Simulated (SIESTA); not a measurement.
## AlAs under changes of volume

One of the cells (22.675 Å³/atom); the others are scaled copies at fixed shape and fractional positions:

```
As Al
1.0
     0.00000    2.83040    2.83040
     2.83040    0.00000    2.83040
     2.83040    2.83040    0.00000
As Al
1 1
Cartesian
  4.2456 4.2456 4.2456
  0.0000 0.0000 0.0000
```

| Item | Value |
| --- | --- |
| Program | SIESTA 5.4.2 |
| Functional | AM05 |
| Potentials or basis | PseudoDojo 0.4 standard (PBEsol files) |
| Basis | DZP (energy shift 0.003 Ry; two zetas on semicore shells) |
| Grid cutoff | 500 Ry |
| Energy shift | 0.003 Ry |
| k mesh | 8 × 8 × 8 |
| Occupations | fermi-dirac, width 0.05 eV |
| Spin | no spin polarisation |

```tsv
volume (Å³/atom)	energy over the lowest point (meV/atom)	pressure (GPa)	gap on the mesh (eV)
21.314	35.74	6.9	1.42
21.768	19.19	4.9	1.46
22.221	8.05	3.1	1.49
22.675	?	?	?
23.128	0.00	-0.1	1.56
23.582	2.25	-1.4	1.58
24.035	8.09	-2.7	1.61
```

Q: What does the run at 22.675 Å³/atom give?

A: Energy over the lowest point 1.79 meV/atom; pressure 1.4 GPa; gap on the mesh 1.53 eV.

Worked out: A Birch-Murnaghan fit of order 3 (a polynomial in V^(-2/3)) to the other rows has its minimum at 23.10 Å³/atom with B0 = V·E''(V) = 73 GPa and B' = 4.0. It gives 1.81 meV/atom at 22.675 Å³/atom, against the run's 1.79, and -dE/dV = 1.4 GPa, against 1.4. A straight line through the other rows of the gap, of slope 1.57 eV per unit of ln V, gives 1.52 eV, against the run's 1.53.

Energies are extrapolated to zero smearing.

Caveats: the potentials were made for another functional, which shifts forces and pressure; the basis of atomic orbitals isn't converged, which shifts pressures, moduli and gaps.

A mesh can miss the band edges. Spin-orbit coupling on As is left out.

Timing: 7 timed runs behind this (AM05 single point; inputs of 2 atoms) took 28 to 33 s of wall time each (median 30 s), on one thread of Intel Xeon 6975P-C (Granite Rapids). Launch command of the longest: `siesta AlAs.fdf > AlAs.out 2>&1`. The hosts were shared with other jobs, which can slow a run.
